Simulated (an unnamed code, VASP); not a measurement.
**Two plane-wave programs on TaS**

```
CELL_PARAMETERS angstrom
3.28089 0.00000 0.00000
-1.64044 2.84133 0.00000
0.00000 0.00000 3.33271
ATOMIC_POSITIONS crystal
Ta 0.66667 0.33333 0.00000
S 0.00000 0.00000 0.50000
```

The cell comes from a database or a generator and needn't be the stable form of this composition.

Alike in both runs: task relaxation of cell and atoms; functional PBEsol; dispersion D3(BJ); k mesh 9 × 9 × 8; occupations fermi-dirac, width 0.05 eV; no spin polarisation.

|  | VASP | unnamed code |
| --- | --- | --- |
| version | VASP 6.6.1 | unnamed code |
| potentials or method | VASP PAW PBE potentials, release 64 (Ta_pv, S) | unnamed-code PAW |
| plane-wave cutoff (eV) | 600 | 420 |
| valence electrons in the cell | 17 | 19 |

VASP gave:

* gap on the k mesh at the Fermi level, each at its own relaxed structure (eV): none
* relaxed volume (Å³/atom): 14.61
* relaxed cell length with the largest relative difference (Å): 3.282
* energy change over the relaxation (meV/atom): -37

Task: Estimate the unnamed code's values.

Result: gap on the k mesh at the Fermi level, each at its own relaxed structure (eV): none; relaxed volume (Å³/atom): 14.58; relaxed cell length with the largest relative difference (Å): 3.276; energy change over the relaxation (meV/atom): -40.

A gap of «none» marks a metal or a gap that the smearing closes. The two sets of potentials don't hold the same shells in valence.

Caveats: pairwise dispersion overbinds metals, which lowers pressure and volume; the PAW data sets were made with another functional, which shifts forces and pressure a little (VASP); the plane-wave basis is chosen anew once the cell has moved, so the energies of steps on either side of that aren't comparable (unnamed code); the PAW data sets come from PBE, with cores solved anew for the run's functional, which leaves a small shift of forces and pressure (unnamed code). The runs have no spin-orbit coupling, so splittings on Ta are missing.

Run times:

|  | VASP | unnamed code |
| --- | --- | --- |
| wall time | not given | 10 s |
| run on | 1 core | 2 threads |
| processor | Intel Xeon Platinum 8488C (Sapphire Rapids) | AMD EPYC 7R43 (Zen 3) |
| launch command | `mpirun -np 1 vasp_std > vasp.out` | `dft run input.yaml --threads 2 --pin off --max-ram 5632MiB --backend cpu --events-out ev --progress --plain --runs-dir out` |

Each time is that of a single run on a shared host, so it is rough. The unnamed code's time covers its whole relaxation, of 6 steps. The unnamed code was a development build.
